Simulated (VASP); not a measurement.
# CuCl (Nantokite) (F-43m) in VASP: settings compared, part 2 of 2

VASP 6.6.1. Earlier steps stand in the parts before.

**3. Single point, PBEsol**

File INCAR:

```
SYSTEM = CuCl
ALGO     = Normal         ! electronic algorithm
EDIFF    = 1E-6           ! SCF threshold, eV
ENCUT    = 520            ! plane-wave cutoff, eV
GGA      = PS             ! functional
ISIF     = 2              ! what is computed and relaxed
ISMEAR   = 0              ! smearing method
KPAR     = 4            
LASPH    = .True.         ! aspherical terms in the spheres
LCHARG   = .False.        ! write CHGCAR
LREAL    = .False.        ! projectors in reciprocal space
LWAVE    = .False.        ! write WAVECAR
NELM     = 80             ! most SCF steps
PREC     = Accurate       ! precision mode
SIGMA    = 0.03           ! smearing width, eV
```

File KPOINTS:

```
k-points
0
Gamma
  6 6 6
  0 0 0
```

File POSCAR:

```
CuCl
1.0
    0.0000000000      2.7028500000      2.7028500000
    2.7028500000      0.0000000000      2.7028500000
    2.7028500000      2.7028500000      0.0000000000
Cu Cl
1 1
Direct
    0.0000000000      0.0000000000      0.0000000000
    0.2500000000      0.2500000000      0.2500000000
```

Potentials or basis: VASP PAW PBE potentials, release 64 (Cu, Cl).

Run with:

```
$ cat potpaw_PBE.64/Cu/POTCAR potpaw_PBE.64/Cl/POTCAR > POTCAR
$ mpirun -np 4 vasp_std > vasp.out
```

OUTCAR:

```text
SYSTEM = CuCl
   EDIFF = 1E-6
   ENCUT = 520
   GGA = PS
   ISIF = 2
   ISMEAR = 0
   LASPH = .True.
   LREAL = .False.
   NELM = 80
   PREC = Accurate

 ion  position               nearest neighbor table
   1  0.000  0.000  0.000-   2 2.34   2 2.34   2 2.34   2 2.34
   2  0.250  0.250  0.250-   1 2.34   1 2.34   1 2.34   1 2.34

  LATTYP: Found a face centered cubic cell.
 ALAT       =     5.4057000000

  Lattice vectors:

 A1 = (   0.0000000000,   2.7028500000,   2.7028500000)
 A2 = (   2.7028500000,   0.0000000000,   2.7028500000)
 A3 = (   2.7028500000,   2.7028500000,   0.0000000000)

Analysis of symmetry for initial positions (statically):
=====================================================================
 Subroutine PRICEL returns:
 Original cell was already a primitive cell.

 Routine SETGRP: Setting up the symmetry group for a
 face centered cubic supercell.

 Subroutine GETGRP returns: Found 24 space group operations
 (whereof 24 operations were pure point group operations)
 out of a pool of 48 trial point group operations.

The static configuration has the point symmetry T_d .

Analysis of symmetry for dynamics (positions and initial velocities):
[... 164 lines left out ...]
      5       2.2587      2.00000
      6       2.2587      2.00000
      7       3.7792      2.00000
      8       3.7792      2.00000
      9       3.7792      2.00000
     10       4.2082      0.00000
     11      10.4668      0.00000
     12      10.4668      0.00000
     13      10.4668      0.00000
[... 226 lines left out ...]
  band No.  band energies     occupation
      1     -12.6057      2.00000
      2      -2.5293      2.00000
      3      -1.7266      2.00000
      4      -1.3476      2.00000
      5       2.0722      2.00000
      6       2.1956      2.00000
      7       2.4330      2.00000
      8       2.6389      2.00000
      9       2.9170      2.00000
     10       8.1431      0.00000
     11       8.7656      0.00000
     12      11.7587      0.00000
     13      12.0321      0.00000

------------------------ aborting loop because EDIFF is reached ----------------------------------------

  FORCE on cell =-STRESS in cart. coord.  units (eV):
  Direction    XX          YY          ZZ          XY          YZ          ZX
  --------------------------------------------------------------------------------------
  -------------------------------------------------------------------------------------
  Total       -0.8044394     -0.8044394     -0.8044394     -0.0000000      0.0000000      0.0000000
  in kB      -32.6368372    -32.6368372    -32.6368372     -0.0000000      0.0000000      0.0000000
  external PRESSURE =     -32.6368372 kB  Pullay stress =       0.0000000 kB

 VOLUME and BASIS-vectors are now :
 -----------------------------------------------------------------------------
  energy-cutoff  :      520.00
  volume of cell :       39.49
      direct lattice vectors                 reciprocal lattice vectors
     0.000000000  2.702850000  2.702850000    -0.184989918  0.184989918  0.184989918
     2.702850000  0.000000000  2.702850000     0.184989918 -0.184989918  0.184989918
     2.702850000  2.702850000  0.000000000     0.184989918  0.184989918 -0.184989918

 POSITION                                       TOTAL-FORCE (eV/Angst)
 -----------------------------------------------------------------------------------
      0.00000      0.00000      0.00000         0.000000      0.000000      0.000000
      1.35143      1.35143      1.35143        -0.000000     -0.000000     -0.000000
 -----------------------------------------------------------------------------------
    total drift:                               -0.000001     -0.000001     -0.000001

  FREE ENERGIE OF THE ION-ELECTRON SYSTEM (eV)
  ---------------------------------------------------
  free  energy   TOTEN  =        -7.0360156428 eV

  energy  without entropy=       -7.0360156428  energy(sigma->0) =       -7.03601564
```

OSZICAR:

```text
N       E                     dE             d eps       ncg     rms          rms(c)
DAV:   1     0.117723664465E+03    0.11772E+03   -0.85626E+03   416   0.163E+03
DAV:   2     0.457887532578E+01   -0.11314E+03   -0.10667E+03   426   0.297E+02
DAV:   3    -0.690738563975E+01   -0.11486E+02   -0.11275E+02   552   0.105E+02
DAV:   4    -0.726521024213E+01   -0.35782E+00   -0.35714E+00   456   0.181E+01
DAV:   5    -0.727949106012E+01   -0.14281E-01   -0.14279E-01   568   0.378E+00    0.587E+00
DAV:   6    -0.714892093887E+01    0.13057E+00   -0.28198E+00   441   0.466E+01    0.350E+00
DAV:   7    -0.703823224198E+01    0.11069E+00   -0.72279E-01   421   0.253E+01    0.174E+00
DAV:   8    -0.703714403493E+01    0.10882E-02   -0.21712E-02   659   0.183E+00    0.631E-01
DAV:   9    -0.703590642960E+01    0.12376E-02   -0.69005E-03   552   0.245E+00    0.545E-02
DAV:  10    -0.703599279840E+01   -0.86369E-04   -0.52937E-04   640   0.452E-01    0.245E-02
DAV:  11    -0.703601782063E+01   -0.25022E-04   -0.48601E-05   549   0.761E-02    0.115E-02
DAV:  12    -0.703601567208E+01    0.21485E-05   -0.62864E-06   669   0.488E-02    0.430E-03
DAV:  13    -0.703601564281E+01    0.29270E-07   -0.67098E-07   233   0.155E-02
   1 F= -.70360156E+01 E0= -.70360156E+01  d E =-.105809E-14
```

stdout:

```text
POSCAR found type information on POSCAR CuCl
 POSCAR found :  2 types and       2 ions
 scaLAPACK will be used
 -----------------------------------------------------------------------------
|                                                                             |
|                                                                             |
|     You enforced a specific xc type in the INCAR file but a different       |
|     I HOPE YOU KNOW WHAT YOU ARE DOING!                                     |
|                                                                             |
 -----------------------------------------------------------------------------

 LDA part: xc-table for (Slater+PW92), standard interpolation
 POSCAR, INCAR and KPOINTS ok, starting setup
 FFT: planning ... GRIDC
 FFT: planning ... GRID_SOFT
 FFT: planning ... GRID
 WAVECAR not read
 entering main loop
```

Wall time 4.1 s (4 MPI ranks of Intel Xeon Platinum 8375C at 2.90GHz (Ice Lake), shared host); peak memory 0.14 GiB.

What came out:

```
Free energy            : -7.0360 eV
Pressure               : -3.3 GPa
Band gap on the k mesh : 0.43 eV, direct
```

Caveat: the PAW data sets were made with another functional, which shifts forces and pressure a little.

**4. Comparison with measurements**

Step 2. A measured gap of CuCl is 3.399 eV (direct; 4.2 K; a printed reference work, data compilation); the calculated 0.55 eV misses it by -2.85 eV. So large a miss can be the level of theory's own, or it may mean another phase, state or a wrong row. The value is that of PBE, without temperature or zero-point motion. Semilocal functionals fall short of measured gaps as a rule.

Step 3. Measured gap of CuCl: 3.399 eV (direct; 4.2 K; a printed reference work, data compilation). This calculation gives 0.43 eV (-2.97 eV). So large a miss can be the level of theory's own, or it may mean another phase, state or a wrong row. The value is that of PBEsol, without temperature or zero-point motion. Semilocal functionals fall short of measured gaps as a rule.
